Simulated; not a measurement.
VO2:

```
V O
1.0
     2.93298    0.00000    0.00000
     1.13605    7.27144    0.00000
     1.28528   -0.00142    7.30289
V O
4 8
Direct
  0.33290 0.81887 0.48142
  0.82639 0.51852 0.81947
  0.17361 0.48148 0.18053
  0.66710 0.18113 0.51858
  0.21481 0.63417 0.94617
  0.82400 0.94611 0.36633
  0.78519 0.36583 0.05383
  0.17600 0.05389 0.63367
  0.13002 0.29622 0.38050
  0.51860 0.62102 0.29371
  0.48140 0.37898 0.70629
  0.86998 0.70378 0.61950
```

The cell comes from a database or a generator and needn't be the stable form of this composition.

| Quantity | Value |
| --- | --- |
| Program | unnamed code |
| Task | relaxation of cell and atoms |
| Functional | revPBE |
| Dispersion | D3(BJ) |
| Potentials or basis | built-in PAW |
| Cutoff | 420 eV (not typed: the program's choice for these potentials) |
| k mesh | 9 × 4 × 4 |
| Occupations | fermi-dirac, width 0.05 eV |
| Spin | collinear spin, ferromagnetic start |
| Starting moments | [2.0, 2.0, 2.0, 2.0, 0.0, 0.0, 0.0, 0.0, 0.0, 0.0, 0.0, 0.0] μB |

At the start: volume 12.98 Å³/atom.

Task: How do energy, volume and symmetry change on relaxing?

Result: It ends after 13 steps and the volume is 11.78 Å³/atom (-9.2 %); space group I4/m (No. 87, to 0.05 Å); moment 4.00 μB per cell.

The path:
```
step  energy change (eV)  largest force (eV/Å)  volume (Å³)
   1              0.0000                0.5717       155.75
   2             -0.3690                0.6454       148.65
   3             -0.6377                0.5235       138.98
   4             -0.6285                1.3162       142.77
   5             -0.7848                0.1587       142.37
   6             -0.8039                0.1352       141.86
   7             -0.8087                0.0326       141.78
   8             -0.8084                0.0128       141.95
   9             -0.8082                0.0014       142.00
  10             -0.7783                0.0027       142.00
  11             -0.7816                0.0167       141.36
  12             -0.7814                0.0063       141.42
  13             -0.7792                0.0062       141.42
```

Final structure:
```yaml
crystal:
  lattice:
    - [2.83140, 0.06405, 0.03506]
    - [1.25548, 7.09683, 0.01553]
    - [1.32803, 0.02864, 7.08250]
  atoms:
    - { symbol: V, position: [0.36397, 0.81642, 0.45558] }
    - { symbol: V, position: [0.81949, 0.54458, 0.81646] }
    - { symbol: V, position: [0.18051, 0.45542, 0.18354] }
    - { symbol: V, position: [0.63603, 0.18358, 0.54442] }
    - { symbol: O, position: [0.19744, 0.64731, 0.95787] }
    - { symbol: O, position: [0.84482, 0.95763, 0.35271] }
    - { symbol: O, position: [0.80256, 0.35269, 0.04213] }
    - { symbol: O, position: [0.15518, 0.04237, 0.64729] }
    - { symbol: O, position: [0.16134, 0.29338, 0.38395] }
    - { symbol: O, position: [0.54532, 0.61581, 0.29360] }
    - { symbol: O, position: [0.45468, 0.38419, 0.70640] }
    - { symbol: O, position: [0.83866, 0.70662, 0.61605] }
```

Caveat: the plane-wave basis is chosen anew once the cell has moved, so the energies of steps on either side of that aren't comparable; the pressure holds a Pulay correction of +0.6 GPa for the finite cutoff; the PAW data sets come from PBE, with cores solved anew for the run's functional, which leaves a small shift of forces and pressure.

The revPBE+D3(BJ) cell relaxation behind this (12 atoms in its input) took 13 min of wall time on 4 threads of Intel Xeon at 2.5 GHz (Skylake/Cascade Lake), with a peak memory of 1.4 GiB. Launch command: `dft run input.yaml --threads 4 --pin off --max-ram 11264MiB --backend cpu --events-out ev --progress --plain --runs-dir out`. The host was shared, so the time is rough. The program was a development build.
